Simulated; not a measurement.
**ZrO2: a point defect seen from the nuclei (F on an O site)**

How do the nuclei near a point defect see it? The defect is F on an O site in ZrO2 (cell charge +1), first unrelaxed. The cell is a supercell built from a COD entry (perhaps calculated rather than measured). Planned: a single point, then a relaxation, then a check of hubbard.

Method: DFT, PBE, plane-wave PAW, default files, scalar-relativistic, as far as a step names no other.

### Step 1. Starting point

The structure is triclinic, space group P1 (No. 1). Conventional cell: a = 8.554 Å, b = 8.554 Å, c = 9.520 Å, α = 108.05°, β = 110.78°, γ = 105.09°. Around Zr (site symmetry 1) lie 1 F at 2.05 Å and 6 O at 2.06 to 2.27 Å. Zr (site symmetry 1) is surrounded by 7 O at 2.05 to 2.27 Å. Around Zr (site symmetry 1) lie 6 O at 2.05 to 2.27 Å and 1 F at 2.06 Å. Only part of the 48 independent sites is listed.

Coordinates:

```cif
data_structure
_symmetry_space_group_name_H-M 'P1'
_symmetry_Int_Tables_number 1
_cell_length_a 8.5545
_cell_length_b 8.5545
_cell_length_c 9.5204
_cell_angle_alpha 108.052
_cell_angle_beta 110.777
_cell_angle_gamma 105.090
_cell_volume 563.04
loop_
_atom_site_label
_atom_site_type_symbol
_atom_site_symmetry_multiplicity
_atom_site_Wyckoff_symbol
_atom_site_fract_x
_atom_site_fract_y
_atom_site_fract_z
_atom_site_occupancy
Zr1 Zr 1 a 0.84205 0.08465 0.96640 1
Zr2 Zr 1 a 0.84205 0.58465 0.46640 1
Zr3 Zr 1 a 0.34205 0.58465 0.96640 1
Zr4 Zr 1 a 0.34205 0.08465 0.46640 1
Zr5 Zr 1 a 0.36825 0.87565 0.78360 1
Zr6 Zr 1 a 0.36825 0.37565 0.28360 1
Zr7 Zr 1 a 0.86825 0.37565 0.78360 1
Zr8 Zr 1 a 0.86825 0.87565 0.28360 1
Zr9 Zr 1 a 0.15795 0.91535 0.03360 1
Zr10 Zr 1 a 0.15795 0.41535 0.53360 1
Zr11 Zr 1 a 0.65795 0.41535 0.03360 1
Zr12 Zr 1 a 0.65795 0.91535 0.53360 1
Zr13 Zr 1 a 0.63175 0.12435 0.21640 1
Zr14 Zr 1 a 0.63175 0.62435 0.71640 1
Zr15 Zr 1 a 0.13175 0.62435 0.21640 1
Zr16 Zr 1 a 0.13175 0.12435 0.71640 1
O1 O 1 a 0.39755 0.86165 0.01510 1
O2 O 1 a 0.39755 0.36165 0.51510 1
O3 O 1 a 0.89755 0.36165 0.01510 1
O4 O 1 a 0.89755 0.86165 0.51510 1
O5 O 1 a 0.59655 0.88245 0.73490 1
O6 O 1 a 0.59655 0.38245 0.23490 1
O7 O 1 a 0.09655 0.38245 0.73490 1
O8 O 1 a 0.09655 0.88245 0.23490 1
O9 O 1 a 0.60245 0.13835 0.98490 1
O10 O 1 a 0.60245 0.63835 0.48490 1
O11 O 1 a 0.10245 0.63835 0.98490 1
O12 O 1 a 0.10245 0.13835 0.48490 1
O13 O 1 a 0.40345 0.11755 0.26510 1
O14 O 1 a 0.40345 0.61755 0.76510 1
O15 O 1 a 0.90345 0.61755 0.26510 1
O16 O 1 a 0.90345 0.11755 0.76510 1
F1 F 1 a 0.79955 0.00740 0.13845 1
O17 O 1 a 0.79955 0.50740 0.63845 1
O18 O 1 a 0.29955 0.50740 0.13845 1
O19 O 1 a 0.29955 0.00740 0.63845 1
O20 O 1 a 0.11895 0.66110 0.61155 1
O21 O 1 a 0.11895 0.16110 0.11155 1
O22 O 1 a 0.61895 0.16110 0.61155 1
O23 O 1 a 0.61895 0.66110 0.11155 1
O24 O 1 a 0.20045 0.99260 0.86155 1
O25 O 1 a 0.20045 0.49260 0.36155 1
O26 O 1 a 0.70045 0.49260 0.86155 1
O27 O 1 a 0.70045 0.99260 0.36155 1
O28 O 1 a 0.88105 0.33890 0.38845 1
O29 O 1 a 0.88105 0.83890 0.88845 1
O30 O 1 a 0.38105 0.83890 0.38845 1
O31 O 1 a 0.38105 0.33890 0.88845 1
```

Atom 33 of the input is the impurity.

### Step 2. Gradients at the starting positions

Contents of input.yaml:

```yaml
crystal:
  lattice:
    - [-5.9964618041, 5.2023, 5.2551587544]
    - [4.3009381959, -5.2023, 5.2551587544]
    - [5.9964618041, 5.2023, -5.2551587544]
  atoms:
    - { symbol: Zr, position: [0.12435, 0.2426, 0.15795] }
    - { symbol: Zr, position: [0.62435, 0.7426, 0.15795] }
    - { symbol: Zr, position: [0.62435, 0.2426, 0.65795] }
    - { symbol: Zr, position: [0.12435, 0.7426, 0.65795] }
    - { symbol: Zr, position: [0.41535, 0.5074, 0.63175] }
    - { symbol: Zr, position: [0.91535, 0.0074, 0.63175] }
    - { symbol: Zr, position: [0.91535, 0.5074, 0.13175] }
    - { symbol: Zr, position: [0.41535, 0.0074, 0.13175] }
    - { symbol: Zr, position: [0.87565, 0.7574, 0.84205] }
    - { symbol: Zr, position: [0.37565, 0.2574, 0.84205] }
    - { symbol: Zr, position: [0.37565, 0.7574, 0.34205] }
    - { symbol: Zr, position: [0.87565, 0.2574, 0.34205] }
    - { symbol: Zr, position: [0.58465, 0.4926, 0.36825] }
    - { symbol: Zr, position: [0.08465, 0.9926, 0.36825] }
    - { symbol: Zr, position: [0.08465, 0.4926, 0.86825] }
    - { symbol: Zr, position: [0.58465, 0.9926, 0.86825] }
    - { symbol: O, position: [0.61755, 0.4641, 0.60245] }
    - { symbol: O, position: [0.11755, 0.9641, 0.60245] }
    - { symbol: O, position: [0.11755, 0.4641, 0.10245] }
    - { symbol: O, position: [0.61755, 0.9641, 0.10245] }
    - { symbol: O, position: [0.13835, 0.2859, 0.40345] }
    - { symbol: O, position: [0.63835, 0.7859, 0.40345] }
    - { symbol: O, position: [0.63835, 0.2859, 0.90345] }
    - { symbol: O, position: [0.13835, 0.7859, 0.90345] }
    - { symbol: O, position: [0.38245, 0.5359, 0.39755] }
    - { symbol: O, position: [0.88245, 0.0359, 0.39755] }
    - { symbol: O, position: [0.88245, 0.5359, 0.89755] }
    - { symbol: O, position: [0.38245, 0.0359, 0.89755] }
    - { symbol: O, position: [0.86165, 0.7141, 0.59655] }
    - { symbol: O, position: [0.36165, 0.2141, 0.59655] }
    - { symbol: O, position: [0.36165, 0.7141, 0.09655] }
    - { symbol: O, position: [0.86165, 0.2141, 0.09655] }
    - { symbol: F, position: [0.3389, 0.20785, 0.20045] }
    - { symbol: O, position: [0.8389, 0.70785, 0.20045] }
    - { symbol: O, position: [0.8389, 0.20785, 0.70045] }
    - { symbol: O, position: [0.3389, 0.70785, 0.70045] }
    - { symbol: O, position: [0.4926, 0.54215, 0.88105] }
    - { symbol: O, position: [0.9926, 0.04215, 0.88105] }
    - { symbol: O, position: [0.9926, 0.54215, 0.38105] }
    - { symbol: O, position: [0.4926, 0.04215, 0.38105] }
    - { symbol: O, position: [0.6611, 0.79215, 0.79955] }
    - { symbol: O, position: [0.1611, 0.29215, 0.79955] }
    - { symbol: O, position: [0.1611, 0.79215, 0.29955] }
    - { symbol: O, position: [0.6611, 0.29215, 0.29955] }
    - { symbol: O, position: [0.5074, 0.45785, 0.11895] }
    - { symbol: O, position: [0.0074, 0.95785, 0.11895] }
    - { symbol: O, position: [0.0074, 0.45785, 0.61895] }
    - { symbol: O, position: [0.5074, 0.95785, 0.61895] }
total_charge: 1
kpoints:
  mp_grid: { grid: [3, 3, 3] }
scf:
  occupations: { method: fermi_dirac, width: 0.01 }
hamiltonian:
  xc: pbe
  pseudopotentials: { kind: paw }
output:
  forces: true
  stress: true
  populations: true
  efg:
    quadrupole_moments_barn: { Zr: -0.176, O: -0.02558 }
    contact_densities: true
```

Launch:

```
$ dft run input.yaml --threads 4 --pin off --max-ram 8192MiB --backend cpu --events-out ev --progress --plain --runs-dir out
```

The log of the run:

```text
Warning: RAYON_NUM_THREADS=4 ignored (pool sized by the plan → 4); use --threads N
Zr: output.efg is read without spin–orbit coupling, which moves field gradients at and beside such atoms by some per cent and up to a factor of two; PAW files take it under magnetization.noncollinear and magnetization.spin_orbit
Engine: dft, x86_64-unknown-linux-gnu
Pseudopotentials: kind: paw
Pseudopotential: Zr, paw, valence charge 12, recommended cutoff 420 eV (normal), Zr.paw
Pseudopotential: O, paw, valence charge 6, recommended cutoff 420 eV (normal), O.paw
Pseudopotential: F, paw, valence charge 7, recommended cutoff 420 eV (normal), F.paw
Functional definition: PBE
  parameter kappa = 0.804
  parameter beta = 0.06672455060314922
  exchange = pbe_x(kappa = kappa, mu = beta*pi^2/3)
  correlation = pbe_c(beta = beta)
Crystal: 48 atoms, lattice volume = 563.039 Å³
Basis set: ecut = 420 eV, 11017 PW (Γ), exchange–correlation on 128×120×128 points (8 copies of the dense FFT grid, shifted against one another)
Bands: 240, of which v1, the nominal top of the filled ones, is band 192 counted from 1 (191 counted from 0)
Symmetry: 1 space group operations
Space group: P1 (ITA 1), of the structure as read, at distance tolerance 8.3e-5 Å
k-points: 14 of 27 (time reversal used)
Non-local potential: Zr, projectors of the file, l = 0: 3, l = 1: 2, l = 2: 2, l = 3: 2
Non-local potential: O, projectors of the file, l = 0: 2, l = 1: 2, l = 2: 1
Non-local potential: F, projectors of the file, l = 0: 2, l = 1: 2, l = 2: 1
PAW form: soft (Blöchl's): semilocal exchange-correlation on the pseudo side does not see the compensation charge
PAW one-centre angular grid: Zr, 590 points (default); XC on 64 Gauss nodes
PAW one-centre angular grid: O, 110 points (default); XC on 64 Gauss nodes
PAW one-centre angular grid: F, 110 points (default); XC on 64 Gauss nodes
Initial density: superposition of atomic densities (neutral atoms scaled as one to the charged cell's electrons: chi_scale 0, normalization atom), corrected by the library's trained network
Initial wavefunctions: pseudopotential atomic-orbital guess
Functional: x = pbe(κ = 0.804, μ = 0.2195149727645171), c = pbe(β = 0.06672455060314922)
SCF iter   1: F=—  HF=-85437.488666 eV  |F-HF|=—  |Δ(HF+E_count)|=         —  Δρ=5.65e-3  dr2=1.26e-1  ethr=1.77e-3  ⟨swp⟩=4.8  Hψ=12062  notcnv=0  defer=455
preconditioner: auto → Resta (q_TF=auto, 2.560 Å⁻¹)  ε∞=4.1  [insulator: Δε(μ)=3.652 eV  Ē_g=16.789 eV  σ=0.010 eV  W_gap=1.00  n_scr=160 (ndim 8)  ℏωp=29.4 eV  f_vac=0.027  D(μ)=0.00/eV (n_scr^D=0)  ε∞_Penn≈4.1]
SCF iter   2: F=—  HF=-85437.462446 eV  |F-HF|=—  |Δ(HF+E_count)|=   2.62e-2  Δρ=2.29e-3  dr2=2.14e-2  ethr=3.28e-5  ⟨swp⟩=2.0  Hψ=6188  notcnv=0  defer=588
SCF iter   3: F=—  HF=-85437.461362 eV  |F-HF|=—  |Δ(HF+E_count)|=   1.08e-3  Δρ=1.09e-3  dr2=4.83e-3  ethr=5.56e-6  ⟨swp⟩=2.8  Hψ=4855  notcnv=0  defer=588
SCF iter   4: F=—  HF=-85437.461769 eV  |F-HF|=—  |Δ(HF+E_count)|=   4.07e-4  Δρ=2.63e-4  dr2=3.13e-4  ethr=1.26e-6  ⟨swp⟩=2.0  Hψ=4974  notcnv=0  defer=588
SCF iter   5: F=—  HF=-85437.461887 eV  |F-HF|=—  |Δ(HF+E_count)|=   1.18e-4  Δρ=1.68e-4  dr2=1.28e-4  ethr=8.15e-8  ⟨swp⟩=2.0  Hψ=5236  notcnv=0  defer=588
SCF iter   6: F=—  HF=-85437.461877 eV  |F-HF|=—  |Δ(HF+E_count)|=   1.05e-5  Δρ=4.17e-5  dr2=1.10e-5  ethr=3.34e-8  ⟨swp⟩=2.0  Hψ=5236  notcnv=0  defer=588
SCF iter   7: F=—  HF=-85437.461101 eV  |F-HF|=—  |Δ(HF+E_count)|=   7.75e-4  Δρ=2.97e-5  dr2=3.58e-6  ethr=2.86e-9  ⟨swp⟩=2.0  Hψ=5152  notcnv=0  defer=588
SCF iter   8: F=—  HF=-85437.461102 eV  |F-HF|=—  |Δ(HF+E_count)|=   4.12e-7  Δρ=6.90e-6  dr2=2.19e-7  ethr=9.33e-10  ⟨swp⟩=2.0  Hψ=5222  notcnv=0  defer=588
SCF iter   9: F=-85437.461102 eV  HF=-85437.461102 eV  |F-HF|=2.20e-8  |Δ(HF+E_count)|=   2.85e-7  Δρ=1.54e-6  dr2=1.32e-8  ethr=2.60e-11  ⟨swp⟩=12.0  Hψ=14472  notcnv=0
SCF 1 converged in 9 iterations: F = -85437.461102 eV  dr2 = 1.32e-8
SCF converged after 9 iterations
Free energy (F): -85437.461102 eV
Harris-Foulkes:  -85437.461102 eV  (|F-HF|=2.20e-8)
Internal energy: -85437.461102 eV  (E = F + TS)
E sigma→0 (E₀):  -85437.461102 eV
Fermi energy:    12.360694 eV
--- Per-component energies (eV) ---
[... 15 lines left out ...]
--- Forces (eV/Å), atoms counted from 1 ---
  atom   1  Zr     1.96965456    -2.75807405    -1.40652252
  atom   2  Zr    -0.11737059     0.15063415     0.29340625
  atom   3  Zr     0.28875229     0.57108401    -0.00327762
  atom   4  Zr    -0.37292566     0.02619880     0.17686448
  atom   5  Zr     0.63226864     0.42418291    -0.23712778
  atom   6  Zr    -0.12124884    -0.20127281     0.22602293
[... 42 lines left out ...]
  max |Σ_I F_I| component: 7.18e-6 eV/Å
--- Stress (GPa, compression-positive) ---
        6.645827      -0.830304      -0.064561
       -0.830304       6.600771       0.237933
       -0.064561       0.237933       5.878936
  P = ⅓ Tr σ = 6.3752 GPa (63.752 kbar)
--- PAW observables at the nuclei: V_zz in 10²¹ V/m², potentials from the cell's mean, atoms counted from 1 ---
  atom   1  Zr V_zz =    +8.894693   η = 0.5352   by run symmetry: allowed   C_q = -37.8528 MHz
            electrostatic potential = -5924.779116 V   contact ρ = 490526.463512 e/Å³
  atom   2  Zr V_zz =    +5.175679   η = 0.2152   by run symmetry: allowed   C_q = -22.0259 MHz
            electrostatic potential = -5925.569545 V   contact ρ = 490527.974226 e/Å³
  atom   3  Zr V_zz =    +4.947459   η = 0.2588   by run symmetry: allowed   C_q = -21.0547 MHz
            electrostatic potential = -5925.583085 V   contact ρ = 490528.043541 e/Å³
  atom   4  Zr V_zz =    +5.103368   η = 0.2522   by run symmetry: allowed   C_q = -21.7182 MHz
            electrostatic potential = -5925.606202 V   contact ρ = 490528.038234 e/Å³
  atom   5  Zr V_zz =    +5.149842   η = 0.1305   by run symmetry: allowed   C_q = -21.9160 MHz
            electrostatic potential = -5925.568974 V   contact ρ = 490527.981136 e/Å³
  atom   6  Zr V_zz =    +5.224063   η = 0.1047   by run symmetry: allowed   C_q = -22.2318 MHz
            electrostatic potential = -5925.571691 V   contact ρ = 490528.066306 e/Å³
  atom   7  Zr V_zz =    +5.095415   η = 0.2824   by run symmetry: allowed   C_q = -21.6844 MHz
            electrostatic potential = -5925.640695 V   contact ρ = 490528.024898 e/Å³
  atom   8  Zr V_zz =    -7.677234   η = 0.9254   by run symmetry: allowed   C_q = +32.6717 MHz
            electrostatic potential = -5924.803972 V   contact ρ = 490526.505072 e/Å³
  atom   9  Zr V_zz =    +5.008169   η = 0.3678   by run symmetry: allowed   C_q = -21.3131 MHz
            electrostatic potential = -5925.501222 V   contact ρ = 490528.018168 e/Å³
  atom  10  Zr V_zz =    +5.168204   η = 0.2624   by run symmetry: allowed   C_q = -21.9941 MHz
            electrostatic potential = -5925.595085 V   contact ρ = 490528.045901 e/Å³
  atom  11  Zr V_zz =    +5.216998   η = 0.1982   by run symmetry: allowed   C_q = -22.2018 MHz
            electrostatic potential = -5925.503135 V   contact ρ = 490527.912433 e/Å³
  atom  12  Zr V_zz =    +5.268596   η = 0.0424   by run symmetry: allowed   C_q = -22.4214 MHz
            electrostatic potential = -5925.510858 V   contact ρ = 490527.909306 e/Å³
  atom  13  Zr V_zz =    +9.206088   η = 0.3560   by run symmetry: allowed   C_q = -39.1780 MHz
            electrostatic potential = -5924.953870 V   contact ρ = 490526.794110 e/Å³
  atom  14  Zr V_zz =    +5.246351   η = 0.1710   by run symmetry: allowed   C_q = -22.3267 MHz
            electrostatic potential = -5925.593420 V   contact ρ = 490528.088831 e/Å³
  atom  15  Zr V_zz =    +5.086477   η = 0.2178   by run symmetry: allowed   C_q = -21.6463 MHz
            electrostatic potential = -5925.605594 V   contact ρ = 490528.036450 e/Å³
  atom  16  Zr V_zz =    +5.090360   η = 0.1482   by run symmetry: allowed   C_q = -21.6628 MHz
            electrostatic potential = -5925.586498 V   contact ρ = 490528.006068 e/Å³
  atom  17  O  V_zz =    +1.199377   η = 0.0483   by run symmetry: allowed   C_q = -0.7418 MHz
            electrostatic potential = -627.330458 V   contact ρ = 2156.496225 e/Å³
  atom  18  O  V_zz =    +1.133076   η = 0.4849   by run symmetry: allowed   C_q = -0.7008 MHz
            electrostatic potential = -627.553018 V   contact ρ = 2156.549100 e/Å³
  atom  19  O  V_zz =    +0.976004   η = 0.8964   by run symmetry: allowed   C_q = -0.6037 MHz
            electrostatic potential = -627.381432 V   contact ρ = 2156.582712 e/Å³
  atom  20  O  V_zz =    +1.288082   η = 0.7012   by run symmetry: allowed   C_q = -0.7967 MHz
            electrostatic potential = -627.328806 V   contact ρ = 2156.601035 e/Å³
  atom  21  O  V_zz =    +1.482505   η = 0.6731   by run symmetry: allowed   C_q = -0.9170 MHz
            electrostatic potential = -627.340618 V   contact ρ = 2156.620085 e/Å³
  atom  22  O  V_zz =    +0.930646   η = 0.1937   by run symmetry: allowed   C_q = -0.5756 MHz
            electrostatic potential = -627.419306 V   contact ρ = 2156.570121 e/Å³
  atom  23  O  V_zz =    +1.043929   η = 0.5961   by run symmetry: allowed   C_q = -0.6457 MHz
            electrostatic potential = -627.558571 V   contact ρ = 2156.537698 e/Å³
  atom  24  O  V_zz =    -1.102397   η = 0.7604   by run symmetry: allowed   C_q = +0.6819 MHz
            electrostatic potential = -627.308161 V   contact ρ = 2156.519208 e/Å³
  atom  25  O  V_zz =    +1.264237   η = 0.8550   by run symmetry: allowed   C_q = -0.7820 MHz
            electrostatic potential = -627.074465 V   contact ρ = 2156.586387 e/Å³
  atom  26  O  V_zz =    +1.126080   η = 0.4831   by run symmetry: allowed   C_q = -0.6965 MHz
            electrostatic potential = -627.529421 V   contact ρ = 2156.546471 e/Å³
  atom  27  O  V_zz =    +0.985661   η = 0.6116   by run symmetry: allowed   C_q = -0.6097 MHz
            electrostatic potential = -627.537660 V   contact ρ = 2156.539831 e/Å³
  atom  28  O  V_zz =    +1.418780   η = 0.6894   by run symmetry: allowed   C_q = -0.8775 MHz
            electrostatic potential = -627.357735 V   contact ρ = 2156.492127 e/Å³
  atom  29  O  V_zz =    -1.269680   η = 0.5011   by run symmetry: allowed   C_q = +0.7853 MHz
            electrostatic potential = -627.348839 V   contact ρ = 2156.556374 e/Å³
  atom  30  O  V_zz =    +1.061859   η = 0.6300   by run symmetry: allowed   C_q = -0.6568 MHz
            electrostatic potential = -627.509244 V   contact ρ = 2156.535158 e/Å³
  atom  31  O  V_zz =    +0.749390   η = 0.7687   by run symmetry: allowed   C_q = -0.4635 MHz
            electrostatic potential = -627.392297 V   contact ρ = 2156.582662 e/Å³
  atom  32  O  V_zz =    +1.786553   η = 0.4179   by run symmetry: allowed   C_q = -1.1050 MHz
            electrostatic potential = -627.374819 V   contact ρ = 2156.505613 e/Å³
  atom  33  F  V_zz =    -4.024277   η = 0.7754   by run symmetry: allowed
            electrostatic potential = -740.777679 V   contact ρ = 3126.692354 e/Å³
  atom  34  O  V_zz =    +1.041976   η = 0.6528   by run symmetry: allowed   C_q = -0.6445 MHz
            electrostatic potential = -628.036565 V   contact ρ = 2156.857754 e/Å³
  atom  35  O  V_zz =    +1.010647   η = 0.4032   by run symmetry: allowed   C_q = -0.6251 MHz
            electrostatic potential = -628.026775 V   contact ρ = 2156.861306 e/Å³
  atom  36  O  V_zz =    +1.035817   η = 0.5278   by run symmetry: allowed   C_q = -0.6407 MHz
            electrostatic potential = -628.017540 V   contact ρ = 2156.860284 e/Å³
  atom  37  O  V_zz =    +1.172708   η = 0.5307   by run symmetry: allowed   C_q = -0.7253 MHz
            electrostatic potential = -628.023721 V   contact ρ = 2156.861167 e/Å³
  atom  38  O  V_zz =    +0.994412   η = 0.4614   by run symmetry: allowed   C_q = -0.6151 MHz
            electrostatic potential = -627.704891 V   contact ρ = 2156.878664 e/Å³
  atom  39  O  V_zz =    +0.963298   η = 0.5679   by run symmetry: allowed   C_q = -0.5958 MHz
            electrostatic potential = -628.027360 V   contact ρ = 2156.861471 e/Å³
  atom  40  O  V_zz =    +1.093254   η = 0.2406   by run symmetry: allowed   C_q = -0.6762 MHz
            electrostatic potential = -627.703945 V   contact ρ = 2156.863664 e/Å³
  atom  41  O  V_zz =    +0.999194   η = 0.4953   by run symmetry: allowed   C_q = -0.6180 MHz
            electrostatic potential = -627.973713 V   contact ρ = 2156.850630 e/Å³
  atom  42  O  V_zz =    +0.962355   η = 0.4922   by run symmetry: allowed   C_q = -0.5952 MHz
            electrostatic potential = -628.015967 V   contact ρ = 2156.861671 e/Å³
  atom  43  O  V_zz =    +1.029492   η = 0.5987   by run symmetry: allowed   C_q = -0.6368 MHz
            electrostatic potential = -628.002553 V   contact ρ = 2156.856681 e/Å³
  atom  44  O  V_zz =    +1.863770   η = 0.6106   by run symmetry: allowed   C_q = -1.1528 MHz
            electrostatic potential = -627.588787 V   contact ρ = 2156.884562 e/Å³
  atom  45  O  V_zz =    +1.379269   η = 0.8370   by run symmetry: allowed   C_q = -0.8531 MHz
            electrostatic potential = -627.710778 V   contact ρ = 2156.819953 e/Å³
  atom  46  O  V_zz =    -0.864544   η = 0.5902   by run symmetry: allowed   C_q = +0.5347 MHz
            electrostatic potential = -627.713716 V   contact ρ = 2156.899843 e/Å³
  atom  47  O  V_zz =    +1.002266   η = 0.4745   by run symmetry: allowed   C_q = -0.6199 MHz
            electrostatic potential = -628.008714 V   contact ρ = 2156.861105 e/Å³
  atom  48  O  V_zz =    +1.144219   η = 0.5436   by run symmetry: allowed   C_q = -0.7077 MHz
            electrostatic potential = -628.009250 V   contact ρ = 2156.860526 e/Å³
--- Band table (eV; the first three rows and the last of 14) ---
[... 4 lines left out ...]
--- Löwdin populations: 48 sites ---
  site symbol       q [e]
[... 48 lines left out ...]
  spilling = 0.004101 (of n_electrons = 384.000000)
```

It took 2 min on 4 threads of AMD EPYC 7R43 (Zen 3), shared host; peak memory 3.5 GiB.

State: gap on the mesh 3.59 eV, largest force 3.754 eV/Å, pressure 6.4 GPa.

Site by site (atoms counted from 1): 11 of 48, those nearest the defect, the farthest of each element and the two largest gradients.

```csv
site,atoms,distance from the defect (Å),V_zz (10²¹ V/m²),η,C_Q (MHz)
F,33,0.00,-4.02,0.78,–
Zr1,1,2.05,8.89,0.54,-37.9 (⁹¹Zr)
Zr8,8,2.06,-7.68,0.93,32.7 (⁹¹Zr)
Zr13,13,2.16,9.21,0.36,-39.2 (⁹¹Zr)
O25,25,2.55,1.26,0.86,-0.782 (¹⁷O)
O44,44,2.58,1.86,0.61,-1.15 (¹⁷O)
O45,45,2.79,1.38,0.84,-0.853 (¹⁷O)
O46,46,2.79,-0.86,0.59,0.535 (¹⁷O)
O38,38,2.85,0.99,0.46,-0.615 (¹⁷O)
Zr7,7,5.36,5.10,0.28,-21.7 (⁹¹Zr)
O26,26,5.40,1.13,0.48,-0.697 (¹⁷O)
```

V_zz is the principal component of the electric field gradient with the largest magnitude, η = (V_xx − V_yy)/V_zz and C_Q = eQV_zz/h. Q values from Pyykkö, Mol. Phys. 116, 1328 (2018). A dash under C_Q marks elements without a common quadrupolar isotope.

Direction of the V_zz axis (Cartesian unit vector):

```csv
site,atom,x,y,z
Zr1,1,-0.61,0.46,0.65
Zr2,2,-0.40,-0.02,0.91
Zr3,3,-0.47,-0.01,0.89
Zr4,4,-0.48,0.03,0.88
Zr5,5,-0.48,-0.05,0.88
Zr6,6,-0.46,-0.04,0.89
Zr7,7,-0.46,0.00,0.89
Zr9,9,-0.43,0.04,0.90
Zr10,10,-0.48,-0.03,0.88
```

[end of part 1 of 3]
